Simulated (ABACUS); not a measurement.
Crystal: NdAs.

```
Nd As
1.0
     0.00000    2.97900    2.97900
     2.97900    0.00000    2.97900
     2.97900    2.97900    0.00000
Nd As
1 1
Cartesian
  0.0000 0.0000 0.0000
  2.9790 2.9790 2.9790
```

| Quantity | Value |
| --- | --- |
| Program | ABACUS 3.10.1 |
| Task | single point |
| Functional | PBE |
| Potentials or basis | PseudoDojo NC SR 0.4.1 PBE standard, lanthanides 3+ (f in core) |
| Cutoff | 1143 eV |
| Density cutoff | 4572 eV |
| Basis | plane waves |
| k mesh | 8 × 8 × 8 |
| Occupations | fermi-dirac, width 0.05 eV |
| Spin | collinear spin, ferromagnetic start |
| Starting moments | [1.0, 1.0] μB |

On this cell: largest force zero by symmetry; net moment 0.00 μB per cell; band gap on the k mesh none (metal or under the smearing width).

The same run follows on a disturbed copy (atoms moved at random, drawn with an rms of 0.05 Å):

```xyz
2
Lattice="0.0000 2.9790 2.9790 2.9790 0.0000 2.9790 2.9790 2.9790 0.0000" Properties=species:S:1:pos:R:3 pbc="T T T"
Nd    0.0015    0.0045    0.0276
As    2.9802    2.9949    3.0090
```

**Question.** What changes?

**Answer.** The energy (extrapolated to zero smearing) moves by +0.2 meV/atom; largest force 0.057 eV/Å; net moment 0.00 μB per cell; band gap on the k mesh none (metal or under the smearing width).

Forces on the atoms (eV/Å):
```
Nd  -0.002  0.055  0.012
As   0.002 -0.055 -0.012
```

Caveats: the magnetic or orbital state may not be the lowest; all typed moments are zero, and the program then starts from 1 μB on every atom; spin-orbit coupling is left out, which moves the levels of the heavy elements; the 4f electrons are frozen in the core as for a trivalent ion, so they carry no moment and show no levels; there are fewer bands than atomic start orbitals, so a level may be missed at k points of high symmetry (some runs).

Time and hardware: of two timed runs behind this (PBE single point; inputs of 2 atoms), the shorter took 11 s of wall time and the longer 98 s, on 4 MPI ranks of AMD EPYC 9R45 (Zen 5). Launch command: `OMP_NUM_THREADS=1 mpirun -np 4 abacus > log`. The hosts were shared, so the times are rough.
